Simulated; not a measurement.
Geometry optimisation: input, command and trajectory.

```yaml
crystal:
  lattice:
    - [-3.3457641667, 3.3457641667, 1.9305129974]
    - [3.3457641667, -3.3457641667, 1.9305129974]
    - [3.3457641667, 3.3457641667, -1.9305129974]
  atoms:
    - { symbol: Si, position: [0.1786098828, 0.1786098828, 0.3572197655] }
    - { symbol: Si, position: [0.8213901172, 0.8213901172, 0.6427802345] }
    - { symbol: Si, position: [0.1786098828, 0.8213901172, 0.0] }
    - { symbol: Si, position: [0.8213901172, 0.1786098828, 0.0] }
basis:
  ecutwfc: 420
kpoints:
  mp_grid: { grid: [10, 10, 10] }
hamiltonian:
  xc: pbe
  dispersion: d3bj
scf:
  occupations: { method: gaussian, width: 0.01 }
output:
  forces: true
  stress: true
  eigenvalues: true
  write_density: true
  write_potential: true
  elf: true
  volumetric_format: npy
relax:
  adjacent_minimum: "off"
  f_tol: 0.005
  max_steps: 50
  cell: { stress_tol: 0.05 }
```

```bash
dft run input.yaml --threads 1 --pin off --max-ram 2560MiB --backend cpu --events-out ev --progress --plain --runs-dir out
```

All numbers below come from DFT PBE+D3(BJ), scalar-relativistic, plane waves, PAW.

Of 5 frames 4 are shown, positions in Å and forces in eV/Å; the SCF threshold varies from step to step. Steps run on the plane waves of an earlier cell, with a Pulay correction in the pressure. The basis is chosen afresh for the last frame, the zero of the energies, and at times for earlier ones too; energy and pressure step there, also at an unchanged geometry.

```xyz
4
Lattice="-3.3458 3.3458 1.9305 3.3458 -3.3458 1.9305 3.3458 3.3458 -1.9305" Properties=species:S:1:pos:R:3:forces:R:3 pbc="T T T" step=1 free_energy_over_end_meV_per_atom=3.73 pressure_GPa=-2.05
Si    1.1952    1.1952    0.0000    0.0170    0.0170    0.0000
Si    2.1506    2.1506    1.9305   -0.0170   -0.0170    0.0000
Si    2.1506   -2.1506    1.9305   -0.0170    0.0170    0.0000
Si   -2.1506    2.1506    1.9305    0.0170   -0.0170    0.0000
4
Lattice="-3.3194 3.3194 1.9229 3.3194 -3.3194 1.9229 3.3194 3.3194 -1.9229" Properties=species:S:1:pos:R:3:forces:R:3 pbc="T T T" step=2 free_energy_over_end_meV_per_atom=0.22 pressure_GPa=-0.56
Si    1.1880    1.1880    0.0000   -0.0008   -0.0008    0.0000
Si    2.1314    2.1314    1.9229    0.0008    0.0008    0.0000
Si    2.1314   -2.1314    1.9229    0.0008   -0.0008    0.0000
Si   -2.1314    2.1314    1.9229   -0.0008    0.0008    0.0000
4
Lattice="-3.3148 3.3148 1.9144 3.3148 -3.3148 1.9144 3.3148 3.3148 -1.9144" Properties=species:S:1:pos:R:3:forces:R:3 pbc="T T T" step=3 free_energy_over_end_meV_per_atom=-0.05 pressure_GPa=0.07
Si    1.1855    1.1855    0.0000    0.0079    0.0079    0.0000
Si    2.1293    2.1293    1.9144   -0.0079   -0.0079    0.0000
Si    2.1293   -2.1293    1.9144   -0.0079    0.0079    0.0000
Si   -2.1293    2.1293    1.9144    0.0079   -0.0079    0.0000
4
Lattice="-3.3136 3.3136 1.9167 3.3136 -3.3136 1.9167 3.3136 3.3136 -1.9167" Properties=species:S:1:pos:R:3:forces:R:3 pbc="T T T" step=5 free_energy_over_end_meV_per_atom=0.00 pressure_GPa=0.00
Si    1.1858    1.1858    0.0000   -0.0009   -0.0009    0.0000
Si    2.1279    2.1279    1.9167    0.0009    0.0009    0.0000
Si    2.1279   -2.1279    1.9167    0.0009   -0.0009    0.0000
Si   -2.1279    2.1279    1.9167   -0.0009    0.0009    0.0000
```

It took 59 s on 1 thread of Intel(R) Xeon(R) Processor @ 2.50GHz (Skylake/Cascade Lake), with other jobs on the host, peak memory 0.45 GiB.